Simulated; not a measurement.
This session for a relaxation followed by a look at the electronic structure of Bi₂Te₃, space group R3m with the Python package of the program (0.2.0) holds a mistake.

Notebook, run cell by cell (the value of a cell's last expression is shown):

**Cell 1**
```python
import dft
import numpy as np


def count_gap(report):
    # lowest empty less highest filled band, counting bands; zero where they overlap
    return max(report.get("gap_by_band_count_ev") or 0.0, 0.0)


def configured(crystal, spacing):
    return (
        crystal.calculation()
        .occupations("fixed")
        .functional("PBEsol")
        .pseudopotentials("paw")
        .kpoints(spacing=spacing)
    )

vectors = np.array([
    [2.2085, 1.27507807, 9.94666667],
    [-2.2085, 1.27507807, 9.94666667],
    [0.0, -2.55015614, 9.94666667],
])
xtal = (
    dft.Lattice.of(vectors)
    .atom("Bi", (0.188, 0.188, 0.188))
    .atom("Bi", (0.598, 0.598, 0.598))
    .atom("Te", (0.389, 0.389, 0.389))
    .atom("Te", (0.8, 0.8, 0.8))
    .atom("Te", (0.0, 0.0, 0.0))
)

relaxed = configured(xtal, 0.4).relax(cell=True, force_tolerance=0.02, max_steps=40).checkpoint(write="relax.run", compress=False).run(threads=1)
cell = np.asarray(relaxed.lattice.cell_ang)
print("relaxed edges (A):", np.linalg.norm(cell, axis=1).round(4), " volume:", round(abs(np.linalg.det(cell)), 3), "A^3")
for site in relaxed.lattice.sites:
    print(" ", site.symbol, np.round(site.position_frac, 4) + 0.0)
```
Output:
```text
DeckWarning: basis.ecutwfc = 420 eV, auto-derived from the records' recommended cutoffs: set by Bi (normal level)
RunWarning: iter 2: σ=0 fill of 39 bands saw a band overlap (occupied 9.3470 eV > unoccupied 9.3056 eV) — on an unconverged iterate often a transient of an unconverged empty band; one that stands at [...]
relaxed edges (A): [10.1196 10.1196 10.1196]  volume: 161.607 A^3
  Bi [0.1905 0.1905 0.1905]
  Bi [0.5995 0.5995 0.5995]
  Te [0.3951 0.3951 0.3951]
  Te [0.7963 0.7963 0.7963]
  Te [-0.0064 -0.0064 -0.0064]
```

**Cell 2**
```python
final = dft.Crystal.from_checkpoint("relax.run")
res = configured(final, 0.3).functional("lda").stress().band_table().density_of_states(energy_step=0.05).run(threads=1)
r = res.report
```
Output:
```text
DeckWarning: crystal.checkpoint: the structure is that of relax.run, a `relax` run, at its step 5: its result, under pbesol at a charge of 0 e; 5 atoms read, 0 with a starting moment [...]
RunWarning: iter 1: σ=0 fill of 39 bands saw a band overlap (occupied 9.7636 eV > unoccupied 9.7395 eV) — on an unconverged iterate often a transient of an unconverged empty band; one that stands at [...]
RunWarning: the bands overlap at the fill by count (39 filled at each k-point of a channel): the highest filled level, 9.799580 eV at k-index 10, stands 0.0404 eV over the lowest empty one, 9.759188 [...]
```

**Cell 3**
```python
r["mixing_algorithm"], r["preconditioner"], r["eigensolver"]
```
Output:
```text
('MSR1', 'Resta', 'band_cg')
```

**Cell 4**
```python
res.lattice.cell_ang
```
Output:
```text
array([[ 2.18171733e+00,  1.25961509e+00,  9.80104058e+00],
       [-2.18171733e+00,  1.25961509e+00,  9.80104058e+00],
       [ 2.28898149e-18, -2.51923017e+00,  9.80104058e+00]])
```

**Cell 5**
```python
dos = res.density_of_states()
print(f"pressure at the relaxed cell {np.trace(r['stress_gpa']) / 3:.3f} GPa, gap by band count {count_gap(r):.3f} eV")
if count_gap(r) == 0:
    print("states/eV at the Fermi level:", round(float(np.interp(dos.fermi_ev, dos.energies_ev, dos.spin_summed_g_bin_mean_per_ev)), 3))
```
Output:
```text
pressure at the relaxed cell -1.044 GPa, gap by band count 0.000 eV
states/eV at the Fermi level: 0.055
```

The session ran to its end, but the result can't be trusted. Why?

The fault: fixed occupations, though the bands overlap at this level of theory. Mended:

```diff
--- before
+++ after
@@
         crystal.calculation()
-        .occupations("fixed")
+        .occupations("fermi_dirac", width=0.1)
         .functional("PBEsol")
```

Run as a notebook:

```python
import dft
import numpy as np


def count_gap(report):
    # lowest empty less highest filled band, counting bands; zero where they overlap
    return max(report.get("gap_by_band_count_ev") or 0.0, 0.0)


def configured(crystal, spacing):
    return (
        crystal.calculation()
        .occupations("fermi_dirac", width=0.1)
        .functional("PBEsol")
        .pseudopotentials("paw")
        .kpoints(spacing=spacing)
    )

vectors = np.array([
    [2.2085, 1.27507807, 9.94666667],
    [-2.2085, 1.27507807, 9.94666667],
    [0.0, -2.55015614, 9.94666667],
])
xtal = (
    dft.Lattice.of(vectors)
    .atom("Bi", (0.188, 0.188, 0.188))
    .atom("Bi", (0.598, 0.598, 0.598))
    .atom("Te", (0.389, 0.389, 0.389))
    .atom("Te", (0.8, 0.8, 0.8))
    .atom("Te", (0.0, 0.0, 0.0))
)

relaxed = configured(xtal, 0.4).relax(cell=True, force_tolerance=0.02, max_steps=40).checkpoint(write="relax.run", compress=False).run(threads=1)
cell = np.asarray(relaxed.lattice.cell_ang)
print("relaxed edges (A):", np.linalg.norm(cell, axis=1).round(4), " volume:", round(abs(np.linalg.det(cell)), 3), "A^3")
for site in relaxed.lattice.sites:
    print(" ", site.symbol, np.round(site.position_frac, 4) + 0.0)
```

    DeckWarning: basis.ecutwfc = 420 eV, auto-derived from the records' recommended cutoffs: set by Bi (normal level)
    relaxed edges (A): [10.1187 10.1187 10.1187]  volume: 161.098 A^3
      Bi [0.1914 0.1914 0.1914]
      Bi [0.5986 0.5986 0.5986]
      Te [0.395 0.395 0.395]
      Te [0.7959 0.7959 0.7959]
      Te [-0.0059 -0.0059 -0.0059]

```python
final = dft.Crystal.from_checkpoint("relax.run")
res = configured(final, 0.3).functional("lda").stress().band_table().density_of_states(energy_step=0.05).run(threads=1)
r = res.report
```

    DeckWarning: crystal.checkpoint: the structure is that of relax.run, a `relax` run, at its step 5: its result, under pbesol at a charge of 0 e; 5 atoms read, 0 with a starting moment [...]

```python
r["mixing_algorithm"], r["preconditioner"], r["eigensolver"]
```

    ('MSR1', 'Kerker', 'band_cg')

```python
res.lattice.cell_ang
```

    array([[ 2.17827244e+00,  1.25762618e+00,  9.80110891e+00],
           [-2.17827244e+00,  1.25762618e+00,  9.80110891e+00],
           [ 2.58339851e-18, -2.51525236e+00,  9.80110891e+00]])

```python
dos = res.density_of_states()
print(f"pressure at the relaxed cell {np.trace(r['stress_gpa']) / 3:.3f} GPa, gap by band count {count_gap(r):.3f} eV")
if count_gap(r) == 0:
    print("states/eV at the Fermi level:", round(float(np.interp(dos.fermi_ev, dos.energies_ev, dos.spin_summed_g_bin_mean_per_ev)), 3))
```

    pressure at the relaxed cell -1.039 GPa, gap by band count 0.000 eV
    states/eV at the Fermi level: 0.087

The mesh is modest for a metal, so energies can be off by several to tens of meV an atom and pressures by half a GPa or more; differences at equal mesh fare better. An absolute Fermi energy rests on an arbitrary zero of the periodic potential and has no direct meaning. A gap by band count of zero or less means overlapping bands, a metal. The cell relaxed to the group R-3m; tensors and edges are in the axes of the typed cell. The structure is a deposited one; some such entries were measured under pressure or heat, so a shift against it needn't be the functional's error alone. Levels are Kohn-Sham eigenvalues on this mesh, without spin-orbit coupling. Warnings are shown shortened and without file and line. Where the second run takes another functional or mesh than the relaxation, its pressure isn't zero; pressure is positive in compression. The computed bands are complete only to about 3.9 eV above the Fermi level; beyond that the density of states is undercounted. It ran for 95 s on 1 thread of Arm Neoverse V2 (shared host), peak memory 0.54 GiB.

(Lines on the test bed's own set-up are left out of the output.)
